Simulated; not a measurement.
Input of a run:

Contents of input.yaml:

```yaml
crystal:
  lattice:
    - [2.933391, 0.0, 0.0]
    - [0.0, 4.669568, 0.0]
    - [0.0, 0.0, 5.148822]
  atoms:
    - { symbol: Fe, position: [0.0, 0.0, 0.158813], spin: 3.0 }
    - { symbol: Mg, position: [0.0, 0.5, 0.857841] }
    - { symbol: Mg, position: [0.5, 0.5, 0.320174] }
    - { symbol: Mg, position: [0.5, 0.0, 0.663173] }
hamiltonian:
  xc: r2scan
  pseudopotentials: { kind: paw }
magnetization:
  spin_polarized: true
kpoints:
  mp_grid: { grid: [9, 6, 5] }
scf:
  occupations: { method: fermi_dirac, width: 0.05 }
output:
  forces: true
  stress: true
  eigenvalues: true
relax:
  f_tol: 0.01
  max_steps: 40
  cell: { stress_tol: 0.05, p_target: 5.0 }
```

Potentials or basis: built-in PAW.

Command:

```console
$ dft run input.yaml --threads 2 --pin off --max-ram 5632MiB --backend cpu --events-out ev --progress --plain --runs-dir out
```

Q: Predict the net moment.

A: 2.55 μB per cell.

Q: Predict the band gap on the k mesh.

A: None (metal or under the smearing width).

The path:
```
step  energy change (eV)  largest force (eV/Å)  volume (Å³)
   1              0.0000                0.2523        70.53
   2              0.0751                0.3814        67.77
   3              0.0093                0.0308        69.30
   4              0.0136                0.0020        69.15
   5              0.0144                0.0013        69.12
   6              0.0150                0.0013        69.12
```

Caveat: the magnetic or orbital state may not be the lowest; the plane-wave basis is chosen anew once the cell has moved, so the energies of steps on either side of that aren't comparable; the PAW data sets come from PBE, with cores solved anew for the run's functional, which leaves a small shift of forces and pressure.

Cost: the r2SCAN cell relaxation behind this (4 atoms in its input) took 3.5 min of wall time on 2 threads of Intel Xeon Platinum 8488C (Sapphire Rapids), with a peak memory of 0.74 GiB. The host was shared, and the program was a development build.
